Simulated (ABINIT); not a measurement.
The system is HgS.

```
CELL_PARAMETERS angstrom
0.00000 2.79076 2.79076
2.79076 0.00000 2.79076
2.79076 2.79076 0.00000
ATOMIC_POSITIONS crystal
Hg 0.00000 0.00000 0.00000
S 0.50000 0.50000 0.50000
```

Measurements of this composition are mostly on another form, of space group No. 152.

Base run:

* Program: ABINIT 10.8.3 (patched build)
* Functional: r2SCAN
* Potentials or basis: JTH PAW PBE v2.0
* Cutoff: 653 eV
* k mesh: 10 × 10 × 10
* Occupations: fermi-dirac, width 0.05 eV
* Spin: no spin polarisation

Its results: band gap on the k mesh none (metal or under the smearing width); pressure -2.2 GPa.

The run is repeated on the same cell with these changes: k mesh from 10 × 10 × 10 to 3 × 3 × 3. What comes out?

Band gap on the k mesh none (metal or under the smearing width); pressure 0.5 GPa.

Caveats: some runs use coarse meshes; the PAW data sets were made with another functional, which shifts forces and pressure a little.

Of two timed runs behind this (r2SCAN single point; inputs of 2 atoms), the shorter took 28 s of wall time and the longer 3.3 min, on one thread of Arm Neoverse V2. Launch command: `abinit run.abi > log 2>&1`. The hosts were shared with other jobs.
